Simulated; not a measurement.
In: the effect of functional

Crystal: In.

```
CELL_PARAMETERS angstrom
-1.85708 1.85708 1.85708
1.85708 -1.85708 1.85708
1.85708 1.85708 -1.85708
ATOMIC_POSITIONS crystal
In 0.00000 0.00000 0.00000
```

This isn't the form of In at room conditions, which is tetragonal.

The cell isn't the ideal one: volume scaled by 0.96.

Alike in all runs:

| Property | Result |
| --- | --- |
| Program | unnamed code |
| Task | single point |
| Potentials or basis | all-electron LAPW, scalar-relativistic |
| Cutoff | 184 eV (chosen from the basis error) |
| Basis error allowed | 0.001 eV/atom |
| k mesh | 10 × 10 × 10 |
| Occupations | fermi-dirac, width 0.05 eV |
| Spin | no spin polarisation |

```tsv
functional	pressure (GPa)
LDA	-1.4
PBEsol	0.3
r2SCAN	?
```

Q: What does the run with functional r2SCAN give?

A: Pressure 1.5 GPa.

Timing: 3 timed runs behind this needed 2 to 4.3 s of wall time each, on one thread of AMD EPYC 7R13 (Zen 3) or Intel Xeon 6975P-C (Granite Rapids). The hosts were shared with other jobs. The program was a development build.
